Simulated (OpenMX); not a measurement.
# Sb (Im-3m) in OpenMX: a series of runs

The runs below take Sb through single point, with PBE.

All numbers are computed with OpenMX 3.8.5; they aren't measurements. Logs are shortened: lines on timing, memory, paths and dates and some standing lists are left out, and cuts for length are marked.

**1. The structure**

It takes space group Im-3m (No. 229, cubic). Conventional cell: a = 3.792 Å, b = 3.792 Å, c = 3.792 Å, α = 90.00°, β = 90.00°, γ = 90.00°. Around Sb (site symmetry m-3m) lie 8 Sb at 3.28 Å.

This isn't the form of Sb at room conditions, which is rhombohedral.

**2. Single point, PBE**

File Sb.dat:

```
System.CurrrentDirectory             ./
System.Name                          Sb
DATA.PATH                            ./DFT_DATA13
level.of.stdout                      1
level.of.fileout                     0
Species.Number                       1
<Definition.of.Atomic.Species
  Sb  Sb7.0-s3p2d2           Sb_PBE13
Definition.of.Atomic.Species>

Atoms.Number                         1
Atoms.SpeciesAndCoordinates.Unit     FRAC
<Atoms.SpeciesAndCoordinates
    1  Sb    0.0000000000    0.0000000000    0.0000000000   7.500  7.500
Atoms.SpeciesAndCoordinates>

Atoms.UnitVectors.Unit               Ang
<Atoms.UnitVectors
    -1.8959666167    1.8959666167    1.8959666167
     1.8959666167   -1.8959666167    1.8959666167
     1.8959666167    1.8959666167   -1.8959666167
Atoms.UnitVectors>

scf.XcType                           GGA-PBE
scf.SpinPolarization                 off
scf.ElectronicTemperature            580.226
scf.energycutoff                     500.0
scf.maxIter                          100
scf.EigenvalueSolver                 band
scf.Kgrid                            7 7 7
scf.Mixing.Type                      rmm-diisk
scf.Init.Mixing.Weight               0.05
scf.Min.Mixing.Weight                0.001
scf.Max.Mixing.Weight                0.3
scf.Mixing.History                   25
scf.Mixing.StartPulay                8
scf.criterion                        1.0e-8
scf.stress.tensor                    on
MD.Type                              nomd
```

Potentials or basis: OpenMX 2013 PBE set, Sb7.0-s3p2d2, grid cutoff 500 Ry.

Started as:

```console
$ openmx Sb.dat -nt 1 > Sb.std
```

Sb.out:

```text
Required cutoff energy (Ryd) for 3D-grids = 500.0000
      Used cutoff energy (Ryd) for 3D-grids = 498.2137, 498.2137, 498.2137
  Num. of grids of a-, b-, and c-axes = 36, 36, 36

  Num.Grid1.    36
  Num.Grid2.    36
  Num.Grid3.    36

  Cell_Volume =    183.970656140812 (Bohr^3)
  GridVol     =      0.003943129633 (Bohr^3)
  Cell vectors (bohr) of the grid cell (gtv)
    gtv_a = -0.099523816363,  0.099523816363,  0.099523816363
    gtv_b =  0.099523816363, -0.099523816363,  0.099523816363
    gtv_c =  0.099523816363,  0.099523816363, -0.099523816363
    |gtv_a| =  0.172380306503
    |gtv_b| =  0.172380306503
    |gtv_c| =  0.172380306503

***********************************************************

***********************************************************
                  SCF history at MD= 1
***********************************************************

   SCF=   1  NormRD=  1.000000000000  Uele= -13.595096106128
   SCF=   2  NormRD=  0.175624047770  Uele= -13.609478742989
   SCF=   3  NormRD=  0.165068151905  Uele= -13.622314287934
   SCF=   4  NormRD=  0.107916729104  Uele= -13.692014043788
   SCF=   5  NormRD=  0.071513108701  Uele= -13.735021307049
   SCF=   6  NormRD=  0.047997703052  Uele= -13.761625744331
   SCF=   7  NormRD=  0.032585762990  Uele= -13.778128833120
   SCF=   8  NormRD=  0.022340597283  Uele= -13.788397121977
   SCF=   9  NormRD=  0.001428073787  Uele= -13.806359745970
   SCF=  10  NormRD=  0.000025501676  Uele= -13.805800929184
   SCF=  11  NormRD=  0.000001975878  Uele= -13.805806985955
   SCF=  12  NormRD=  0.000000540127  Uele= -13.805805747742
   SCF=  13  NormRD=  0.000000062264  Uele= -13.805805415665
   SCF=  14  NormRD=  0.000000016932  Uele= -13.805805384695
   SCF=  15  NormRD=  0.000000000360  Uele= -13.805805372762
   SCF=  16  NormRD=  0.000000000025  Uele= -13.805805372520

***********************************************************
        Total energy (Hartree) at MD = 1
***********************************************************

  Uele.        -13.805805372520

  Ukin.         57.225298146401
  UH0.        -741.639960674178
  UH1.           0.000902160985
  Una.         -43.482187013227
  Unl.         -13.667883321713
  Uxc0.         -8.629604254664
  Uxc1.         -8.629604254664
  Ucore.       672.173159451757
  Uhub.          0.000000000000
  Ucs.           0.000000000000
  Uzs.           0.000000000000
  Uzo.           0.000000000000
  Uef.           0.000000000000
  UvdW           0.000000000000
  Utot.        -86.649879759303

  Note:
[... 19 lines left out ...]
  (see also PRB 72, 045121(2005) for the energy contributions)

  Chemical potential (Hartree)      -0.138122405655

***********************************************************
           Eigenvalues (Hartree) of SCF KS-eq.
***********************************************************

   Chemical Potential (Hatree) =  -0.13812240565481
   Number of States            =  14.99999999999996
   Eigenvalues
              Up-spin           Down-spin

   kloop=0
   k1=  -0.42857 k2=  -0.42857 k3=  -0.42857

    1   -1.21476476173545  -1.21476476173545
    2   -1.21476474133680  -1.21476474133680
    3   -1.21287403473212  -1.21287403473212
    4   -1.21120506323362  -1.21120506323362
    5   -1.21120496039192  -1.21120496039192
    6   -0.39429483911487  -0.39429483911487
    7   -0.24718716279489  -0.24718716279489
    8   -0.24718604651584  -0.24718604651584
    9   -0.12392827387219  -0.12392827387219
   10    0.04772390975142   0.04772390975142
   11    0.04772502884381   0.04772502884381
   12    0.37644013808020   0.37644013808020
   13    0.65445379525885   0.65445379525885
   14    0.65445940329101   0.65445940329101
   15    0.80568757612306   0.80568757612306
   [... 4 higher levels ...]

   kloop=1
   k1=  -0.42857 k2=  -0.42857 k3=  -0.28571

    1   -1.21451439117481  -1.21451439117481
    2   -1.21423052844367  -1.21423052844367
    3   -1.21377266790531  -1.21377266790531
    4   -1.21197526228347  -1.21197526228347
    5   -1.21103279285031  -1.21103279285031
    6   -0.43254291670203  -0.43254291670203
    7   -0.30283085058021  -0.30283085058021
    8   -0.21623254202077  -0.21623254202077
    9   -0.03987111200084  -0.03987111200084
   10    0.13422552307076   0.13422552307076
   11    0.19855610477231   0.19855610477231
   12    0.20843686655786   0.20843686655786
   13    0.44225261189915   0.44225261189915
   14    0.77542167599412   0.77542167599412
   15    0.88105015916349   0.88105015916349
   [... 4 higher levels ...]

   [... 169 further k-points ...]

   kloop=171
   k1=   0.00000 k2=  -0.00000 k3=   0.00000

    1   -1.21532051197135  -1.21532051197135
    2   -1.21488511797564  -1.21488511797564
    3   -1.21488503889910  -1.21488503889910
    4   -1.21274372029772  -1.21274372029772
    5   -1.21274370890974  -1.21274370890974
    6   -0.61228968910958  -0.61228968910958
    7    0.05447338908395   0.05447338908395
    8    0.05472829421616   0.05472829421616
    9    0.05472838961177   0.05472838961177
   10    0.28830258791810   0.28830258791810
   11    0.28878854284202   0.28878854284202
   12    0.28878866804063   0.28878866804063
   13    0.31760135101633   0.31760135101633
   14    0.38797213561789   0.38797213561789
   15    0.38797216467968   0.38797216467968
   [... 4 higher levels ...]

***********************************************************
                   Mulliken populations
***********************************************************

  Total spin moment (muB)   0.000000000

                    Up spin      Down spin     Sum           Diff
      1   Sb      7.500000000  7.500000000  15.000000000   0.000000000

 Sum of MulP: up   =     7.50000 down          =     7.50000
              total=    15.00000 ideal(neutral)=    15.00000

  Decomposed Mulliken populations

    1   Sb          Up spin      Down spin     Sum           Diff
            multiple
  s           0    0.917066700  0.917066700   1.834133400   0.000000000
   sum over m      0.917066700  0.917066700   1.834133400   0.000000000
  s           1    0.049348859  0.049348859   0.098697719   0.000000000
   sum over m      0.049348859  0.049348859   0.098697719   0.000000000
  s           2   -0.000964324 -0.000964324  -0.001928649   0.000000000
   sum over m     -0.000964324 -0.000964324  -0.001928649   0.000000000
   sum over m+mul  0.965451235  0.965451235   1.930902470   0.000000000
  px          0    0.418811741  0.418811741   0.837623481   0.000000000
  py          0    0.418811639  0.418811639   0.837623278   0.000000000
  pz          0    0.418811834  0.418811834   0.837623667   0.000000000
   sum over m      1.256435213  1.256435213   2.512870427   0.000000000
  px          1   -0.008719834 -0.008719834  -0.017439669   0.000000000
  py          1   -0.008719871 -0.008719871  -0.017439743   0.000000000
  pz          1   -0.008719842 -0.008719842  -0.017439683   0.000000000
   sum over m     -0.026159547 -0.026159547  -0.052319094   0.000000000
   sum over m+mul  1.230275666  1.230275666   2.460551332   0.000000000
  d3z^2-r^2   0    1.000056725  1.000056725   2.000113450   0.000000000
  dx^2-y^2    0    1.000056726  1.000056726   2.000113452   0.000000000
  dxy         0    0.999599224  0.999599224   1.999198448   0.000000000
  dxz         0    0.999599224  0.999599224   1.999198448   0.000000000
  dyz         0    0.999599225  0.999599225   1.999198449   0.000000000
   sum over m      4.998911124  4.998911124   9.997822248   0.000000000
  d3z^2-r^2   1    0.044105992  0.044105992   0.088211984   0.000000000
  dx^2-y^2    1    0.044106001  0.044106001   0.088212002   0.000000000
  dxy         1    0.072383298  0.072383298   0.144766595   0.000000000
  dxz         1    0.072383394  0.072383394   0.144766788   0.000000000
  dyz         1    0.072383290  0.072383290   0.144766581   0.000000000
   sum over m      0.305361975  0.305361975   0.610723950   0.000000000
   sum over m+mul  5.304273099  5.304273099  10.608546197   0.000000000

***********************************************************
       xyz-coordinates (Ang) and forces (Hartree/Bohr)
***********************************************************

<coordinates.forces
  1
    1    Sb     0.00000   0.00000   0.00000  -0.000000000000  0.000000000000 -0.000000000000
coordinates.forces>

***********************************************************
       Fractional coordinates of the final structure
***********************************************************

     1     Sb     0.00000000000000   0.00000000000000   0.00000000000000
```

It took 55 s on 1 thread of AMD EPYC 7R43 (Zen 3), shared host; peak memory 0.49 GiB.

What came out:

- Free energy: -2357.8777 eV
- Pressure: 2.1 GPa
- Band gap on the k mesh: none (metal or under the smearing width)

Caveat: the basis has few d functions beyond the semicore shells, which can make volumes several per cent too large; the basis of atomic orbitals isn't converged, which shifts pressures, moduli and gaps.

**3. Single point, PBE**

This run uses another cell than the first one, of 28.31 Å³/atom, 1.038 times its volume.

Changes to Sb.dat since step 2:

```diff
@@ -18,5 +18,5 @@
 <Atoms.UnitVectors
-    -1.8959666167    1.8959666167    1.8959666167
-     1.8959666167   -1.8959666167    1.8959666167
-     1.8959666167    1.8959666167   -1.8959666167
+    -1.9199687422    1.9199687422    1.9199687422
+     1.9199687422   -1.9199687422    1.9199687422
+     1.9199687422    1.9199687422   -1.9199687422
 Atoms.UnitVectors>
```

Potentials or basis: OpenMX 2013 PBE set, Sb7.0-s3p2d2, grid cutoff 500 Ry.

Started as:

```console
$ openmx Sb.dat -nt 1 > Sb.std
```

It took 46 s on 1 thread of AMD EPYC 7R43 (Zen 3), shared host; peak memory 0.48 GiB.

Results (log left out):

| Property | Result |
| --- | --- |
| Free energy | -2357.8854 eV |
| Pressure | 0.4 GPa |
| Band gap on the k mesh | none (metal or under the smearing width) |

Levels at points of the mesh, in eV from the Fermi level:
| k point | band 5 | band 6 | band 7 | band 8 | band 9 | band 10 |
| --- | --- | --- | --- | --- | --- | --- |
| (0.00, 0.00, 0.00) | -29.20 | -12.59 | 4.98 | 4.99 | 4.99 | 11.39 |

Caveat: the basis has few d functions beyond the semicore shells, which can make volumes several per cent too large; the basis of atomic orbitals isn't converged, which shifts pressures, moduli and gaps.
